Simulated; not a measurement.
## Density of states of CuH

```
CELL_PARAMETERS angstrom
2.89300 0.00000 0.00000
-1.44650 2.50541 0.00000
0.00000 0.00000 4.61400
ATOMIC_POSITIONS crystal
Cu 0.33333 0.66667 0.00000
Cu 0.66667 0.33333 0.50000
H 0.33333 0.66667 0.38500
H 0.66667 0.33333 0.88500
```

The cell comes from COD entry 9008866, which wasn't checked; take it as a given geometry.

The calculation used an electronic-structure code, DFT, PBE, all-electron LAPW, scalar-relativistic.

Numerical set-up: a Γ-centred 14×14×8 k mesh, Fermi–Dirac smearing of 0.08 eV, basis error target 1 meV/atom, no spin polarisation.

States per eV and cell, averaged over 0.4 eV, from -9.9 to 2.7 eV, with energies (bin centres) from the valence-band top; empty bins are left out. The partial columns, the largest 3 alone, are projections on Löwdin-orthogonalised atomic shells (those that the program's projection atoms carry: the occupied ones and, for some elements, an empty d or f shell; other empty shells have no column), summed over atoms of an element. Weights on diffuse s and p shells depend on that basis and aren't pure angular character.

```tsv
E (eV)	total	Cu 3d	H 1s	Cu 4s
-9.8	0.31	0.01	0.14	0.16
-9.4	0.39	0.01	0.18	0.19
-9.0	0.47	0.03	0.23	0.21
-8.6	0.58	0.05	0.30	0.23
-8.2	0.74	0.09	0.40	0.24
-7.8	1.07	0.20	0.59	0.27
-7.4	1.55	0.40	0.87	0.26
-7.0	1.82	0.60	1.03	0.17
-6.6	2.64	1.09	1.47	0.06
-4.2	2.28	2.06	0.04	0.16
-3.8	6.66	6.13	0.07	0.38
-3.4	7.56	7.33	0.06	0.10
-3.0	10.92	10.62	0.13	0.09
-2.6	9.07	9.00	0.03	0.03
-2.2	7.75	7.52	0.09	0.11
-1.8	1.77	1.38	0.20	0.13
-1.4	1.48	1.01	0.28	0.11
-1.0	1.27	0.79	0.33	0.08
-0.6	0.99	0.56	0.33	0.05
-0.2	0.24	0.13	0.09	0.01
0.6	0.02	0.00	0.00	0.01
1.0	0.10	0.02	0.00	0.05
1.4	0.37	0.05	0.02	0.19
1.8	1.06	0.13	0.07	0.54
2.2	1.36	0.14	0.11	0.61
2.6	1.04	0.09	0.10	0.50
```

**Question.** Which of the resolved shells contributes most in the top eV of the valence band?

**Answer.** Cu 3d, with 57 % of all states there; H 1s follows with 32 %.

**Question.** Where is the centre of the filled Cu 3d states between -14 eV and the top of the filled states?

**Answer.** -3.08 eV from the valence-band top.

Cost: the run behind this (4 atoms in its input) took 69 s of wall time on one thread (processor not recorded). The program was a development build.
